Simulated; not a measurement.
InTe:

```
Te In
1.0
     0.00000    3.08000    3.08000
     3.08000    0.00000    3.08000
     3.08000    3.08000    0.00000
Te In
1 1
Direct
  0.50000 0.50000 0.50000
  0.00000 0.00000 0.00000
```

Base run:

- Program: an electronic-structure code
- Functional: PBEsol
- Potentials or basis: all-electron PAW datasets made for the crystal
- Cutoff: 240 eV (chosen from the basis error)
- k mesh: 6 × 6 × 6
- Occupations: fermi-dirac, width 0.05 eV
- Spin: no spin polarisation

Its results: band gap on the k mesh none (metal or under the smearing width); pressure 0.0 GPa.

Task: The run is repeated on the same cell with these changes: functional from PBEsol to HSE06; cutoff from 240 eV (chosen from the basis error) to 270 eV (chosen from the basis error). What comes out?

Result: Band gap on the k mesh none (metal or under the smearing width); pressure 1.3 GPa.

Caveats: the k mesh is thin for a metal, which can move the energy by tens of meV per atom.

The runs don't all hold the same shells in valence.

Wall time of the runs with 2 atoms in the input: PBEsol single point, 2.1 s; HSE06 single point, 85 s. They ran on 2 threads of AMD EPYC 7R13 (Zen 3). The times give a sense of scale, and aren't a controlled comparison. The hosts were shared, so the times are rough. The program was a development build.
